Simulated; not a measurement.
Debugging relaxations under a series of pressures of GaSe, space group R3m (unnamed code's Python interface).

The script reads `gase.xyz`:
```text
4
Lattice="1.88709027 1.08951207 8.70469863 -1.88709027 1.08951207 8.70469863 0.0 -2.17902415 8.70469863" Properties=species:S:1:pos:R:3 pbc="T T T"
Ga   -0.00000000   -0.00000000   24.89160523
Ga   -0.00000000   -0.00000000    1.21327343
Se   -0.00000000   -0.00000000    6.32816697
Se   -0.00000000    0.00000000   11.07303813
```

Notebook, run cell by cell (the value of a cell's last expression is shown):

In [1]:
```python
import dft as az
import numpy as np
import pandas as pd
```

In [2]:
```python
def edges_and_angles(cell):
    cell = np.asarray(cell)
    a, b, c = np.linalg.norm(cell, axis=1)
    cosines = cell[1] @ cell[2] / (b * c), cell[0] @ cell[2] / (a * c), cell[0] @ cell[1] / (a * b)
    return (a, b, c, *np.degrees(np.arccos(cosines)))

structure = az.Crystal.from_extxyz("gase.xyz")
```

In [3]:
```python
job = (
    structure.calculation()
    .functional("lda")
    .basis(420)
    .kpoints(6)
    .occupations("fixed")
    .scf(tolerance=1e-09)
)
```

In [4]:
```python
rows = []
for pressure in [0, 5, 10, 20]:
    out = job.relax(cell=True, pressure=pressure, max_steps=30).run(threads=1, pin="off")
    cell = out.lattice.cell_ang
    n_atoms = len(out.lattice.sites)
    volume = abs(np.linalg.det(cell)) / n_atoms
    enthalpy = out.report["free_energy"] / n_atoms + pressure * volume / 160.21766
    rows.append((pressure, volume, enthalpy, *edges_and_angles(cell)))
    print(f"{pressure} GPa done: {volume:.4f} A^3/atom")
```
```text
DeckWarning: relax.cell: scf.convergence.dr2_threshold = 1e-9 eV is looser than the 4e-10 eV advised for a relaxation that steers and ends on the stress (1e-10 eV for each atom of the cell: 4). What an SCF threshold leaves in a stress goes as its square root, and in the free energy as the threshold itself, and one threshold admits the most on a small cell: of the crystals measured, under no hybrid functional and no lock of the moments, on runs that ended without the residual-converged pass, on stresses that held no estimate of that error, the worst erred by over 100 MPa in a component at 1e-7 eV an atom and by under 5 at 1e-10. Set scf.convergence.dr2_threshold to 4e-10 eV or tighter. The threshold is an SCF's pass mark: one that does not reach it within its budget of iterations ends unconverged, or closes short of it on a stop that the run arms, and scf.convergence.dr2_threshold's page says what that costs each kind of run
Traceback (most recent call last):
  File "<cell 4>", line 7, in <module>
    enthalpy = out.report["free_energy"] / n_atoms + pressure * volume / 160.21766
               ~~~~~~~~~~^^^^^^^^^^^^^^^
KeyError: 'free_energy'
```

Find the fault and give the corrected session.

The fault: the report has no such key (the free energy stands under free_energy_ev). The change:

```diff
--- before
+++ after
@@
     volume = abs(np.linalg.det(cell)) / n_atoms
-    enthalpy = out.report["free_energy"] / n_atoms + pressure * volume / 160.21766
+    enthalpy = out.report["free_energy_ev"] / n_atoms + pressure * volume / 160.21766
     rows.append((pressure, volume, enthalpy, *edges_and_angles(cell)))
```

Run as a notebook:

(earlier cells as before)

```python
rows = []
for pressure in [0, 5, 10, 20]:
    out = job.relax(cell=True, pressure=pressure, max_steps=30).run(threads=1, pin="off")
    cell = out.lattice.cell_ang
    n_atoms = len(out.lattice.sites)
    volume = abs(np.linalg.det(cell)) / n_atoms
    enthalpy = out.report["free_energy_ev"] / n_atoms + pressure * volume / 160.21766
    rows.append((pressure, volume, enthalpy, *edges_and_angles(cell)))
    print(f"{pressure} GPa done: {volume:.4f} A^3/atom")
```

    DeckWarning: relax.cell: scf.convergence.dr2_threshold = 1e-9 eV is looser than the 4e-10 eV advised for a relaxation that steers and ends on the stress (1e-10 eV for each atom of the cell: 4). What an SCF threshold leaves in a stress goes as its square root, [...]
    0 GPa done: 23.3616 A^3/atom
    5 GPa done: 21.0356 A^3/atom
    10 GPa done: 19.7592 A^3/atom
    20 GPa done: 18.0844 A^3/atom

```python
table = pd.DataFrame(rows, columns=["P_GPa", "V_A3_atom", "H_eV_atom", "a", "b", "c", "alpha", "beta", "gamma"])
print(table.round(4).to_string(index=False))
p, v = np.array([row[0] for row in rows], float), np.array([row[1] for row in rows])
print("mean bulk modulus between rows (GPa):", np.round(-np.diff(p) / np.diff(np.log(v)), 1))
```

     P_GPa  V_A3_atom  H_eV_atom      a      b      c   alpha    beta   gamma
         0    23.3616 -4545.6623 8.0945 8.0945 8.0945 26.5563 26.5563 26.5563
         5    21.0356 -4544.9755 7.6455 7.6455 7.6455 27.5070 27.5070 27.5070
        10    19.7592 -4544.3403 7.4599 7.4599 7.4599 27.6704 27.6704 27.6704
        20    18.0844 -4543.1634 7.2573 7.2573 7.2573 27.5826 27.5826 27.5826
    mean bulk modulus between rows (GPa): [ 47.7  79.9 112.9]

Total energies depend on the potentials; only differences at equal settings carry meaning. At a fixed pressure a relaxation lowers the enthalpy F + PV, while F alone can rise. Edges and angles are those of the cell as typed, here a primitive one, not of the conventional cell. This cell is a computed structure, which may not be the phase found in nature. Warnings are shown shortened and without file and line. Symmetry holds the cell in this phase, whether or not it is the stable one at each pressure. Timing: 5.3 min on 1 thread of Arm Neoverse V2, with other jobs on the host, peak memory 0.5 GiB.
